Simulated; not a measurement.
Run this with the program, Python API and show what comes out.

Input file `sic.extxyz`:
```text
2
Lattice="0.0 2.179 2.179 2.179 0.0 2.179 2.179 2.179 0.0" Properties=species:S:1:pos:R:3 pbc="T T T"
Si    0.00000000    0.00000000    0.00000000
C     1.08950000    1.08950000    1.08950000
```

`run_defect.py`
```python
"""An interstitial in a supercell of SiC, against the perfect cell."""

import logging
import sys
import warnings

import dft
import numpy as np

logging.basicConfig(stream=sys.stdout, format="%(levelname)s %(message)s")
logger = logging.getLogger("dft_job")
logger.setLevel(logging.INFO)


def main() -> None:
    warnings.simplefilter("ignore", dft.DeckWarning)

    sic = dft.Crystal.from_extxyz("sic.extxyz")
    host = sic.supercell(2, 2, 2)
    defective = host.interstitial("C", at=(0.5, 0.5, 0.5))

    def prepare(structure):
        return (
            structure.calculation()
            .functional("PBEsol")
            .kpoints(2)
            .occupations("gaussian", width=0.02)
            .band_table()
        )


    perfect = prepare(host).run(threads=1, backend="cpu").report
    base = prepare(defective)
    base = base.relax(force_tolerance=0.05, max_steps=25)
    done = base.run(threads=1, backend="cpu")
    data = done.report

    n_host, n_defect = len(perfect["lattice"]["sites"]), len(data["lattice"]["sites"])
    logger.info(f"perfect cell: {n_host} atoms, F = {perfect['free_energy_ev']:.4f} eV")
    logger.info(f"defect cell:  {n_defect} atoms, F = {data['free_energy_ev']:.4f} eV")
    # chemical potentials are still to be added to this difference
    logger.info(f"difference {data['free_energy_ev'] - perfect['free_energy_ev']:.4f} eV (no chemical potentials)")

    for site in done.lattice.sites:
        print(f"{site.symbol:2s}", " ".join(f"{v:8.4f}" for v in site.position_ang))

    for label, run in (("perfect", perfect), ("defect", data)):
        levels, filled = np.array(run["eigenvalues_ev"][0]), np.array(run["occupations"][0])
        top = int(np.argmin(np.abs(levels - run["fermi_energy_ev"])))
        window = slice(max(top - 3, 0), top + 4)
        print(label, "levels near E_F at the first k-point:", ", ".join(f"{e - run['fermi_energy_ev']:.2f} ({f:.2f})" for e, f in zip(levels[window], filled[window])))


if __name__ == "__main__":
    main()
```

`python run_defect.py` gives:
```text
INFO perfect cell: 16 atoms, F = -6948.6019 eV
INFO defect cell:  17 atoms, F = -7185.4305 eV
INFO difference -236.8286 eV (no chemical potentials)
Si  -0.0000   0.0000   0.0000
C    1.1286   1.1286   1.1286
Si   2.1790   2.1790  -0.0663
C    3.2294   3.2294   1.1286
Si   2.1790  -0.0663   2.1790
C    3.2294   1.1286   3.2294
Si   4.4243   2.1790   2.1790
C    5.4432   3.2728   3.2728
Si  -0.0663   2.1790   2.1790
C    1.1286   3.2294   3.2294
Si   2.1790   4.4243   2.1790
C    3.2728   5.4432   3.2728
Si   2.1790   2.1790   4.4243
C    3.2728   3.2728   5.4432
Si   4.3580   4.3580   4.3580
C    5.4432   5.4432   5.4432
C    2.1790   2.1790   2.1790
perfect levels near E_F at the first k-point: -0.60 (2.00), -0.60 (2.00), -0.60 (2.00), 0.60 (0.00), 0.60 (0.00), 0.60 (0.00), 3.56 (0.00)
defect levels near E_F at the first k-point: -1.75 (2.00), -1.75 (2.00), -1.75 (2.00), 1.37 (0.00), 1.37 (0.00), 1.37 (0.00), 1.61 (0.00)
```

Absolute energies stand on the zero of these potentials, so only differences at equal settings mean something. A total without «per atom» is that of the whole cell that was run. Extra carriers fill band states at a few k-points, so forces and energy hang on the mesh. The computed bands are complete only to about 4.4 eV above the Fermi level. The relaxation stopped at 0.047 eV/Å, so the energy gained is a lower bound and displacements are uncertain. The difference holds no chemical potentials. Each cell's levels count from its own Fermi level and aren't aligned; one k-point can hide that the defect cell is metallic. The structure is a deposited one; some such entries were measured under pressure or heat, so a shift against it needn't be the functional's error alone. Gaps and levels are Kohn-Sham values on a finite set of k-points. The supercell is small, so the defect meets its images and the energies aren't those of an isolated defect; a partly filled defect level may also lower its energy by spin or distortion. For a charged cell the difference holds no correction, alignment or term for the electrons' reservoir. It ran for 12 s on 1 thread of Arm Neoverse V2, on a shared host, peak memory 0.48 GiB.
